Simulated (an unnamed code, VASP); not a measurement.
**Two plane-wave programs on CsBr**

The input INCAR:

```
SYSTEM = CsBr
PREC = Accurate
ENCUT = 520
EDIFF = 1E-6
ISMEAR = 0
SIGMA = 0.05
LREAL = .FALSE.
LASPH = .TRUE.
NELM = 80
ALGO = Normal
ISIF = 2
LWAVE = .FALSE.
LCHARG = .TRUE.
GGA = CA
LELF = .TRUE.
LVHAR = .TRUE.
NBANDS = 15
```

KPOINTS

```
Automatic mesh
0
G
  6 6 6
  0 0 0
```

POSCAR

```
CsBr
1.0
    4.1574200000      0.0000000000      0.0000000000
    0.0000000000      4.1574200000      0.0000000000
    0.0000000000      0.0000000000      4.4145800000
Cs Br
1 1
Direct
    0.0000000000      0.0000000000      0.0000000000
    0.5000000000      0.5000000000      0.5000000000
```

Input for the unnamed code:

```yaml
crystal:
  lattice:
    - [4.15742, 0.0, 0.0]
    - [0.0, 4.15742, 0.0]
    - [0.0, 0.0, 4.41458]
  atoms:
    - { symbol: Cs, position: [0.0, 0.0, 0.0] }
    - { symbol: Br, position: [0.5, 0.5, 0.5] }
basis:
  ecutwfc: 420
kpoints:
  mp_grid: { grid: [6, 6, 6] }
hamiltonian:
  xc: lda
scf:
  occupations: { method: gaussian, width: 0.05 }
output:
  forces: true
  stress: true
  eigenvalues: true
```

Change from the starting cell: strain -0.030 along x and y, +0.030 along z, atoms carried along.

Alike in both runs: task single point; functional LDA; k mesh 6 × 6 × 6; occupations gaussian, width 0.05 eV; no spin polarisation.

|  | VASP | unnamed code |
| --- | --- | --- |
| version | VASP 6.6.1 | unnamed code |
| potentials or method | VASP PAW LDA potentials, release 64 (Cs_sv, Br) | scalar-relativistic, plane waves, PAW |
| plane-wave cutoff (eV) | 520 | 420 |
| valence electrons in the cell | 16 | 16 |

VASP gave:

```
gap on the k mesh at the Fermi level (eV)       : 4.11
least direct gap on the mesh (eV)               : 4.11
pressure (GPa)                                  : -1.2
largest component of the traceless stress (GPa) : 0.91
```

Question: Which values does the unnamed code return?

Answer: gap on the k mesh at the Fermi level (eV): 4.11; least direct gap on the mesh (eV): 4.11; pressure (GPa): -1.3; largest component of the traceless stress (GPa): 0.90.

Caveats: spin-orbit coupling is left out, which moves the levels of the heavy elements.
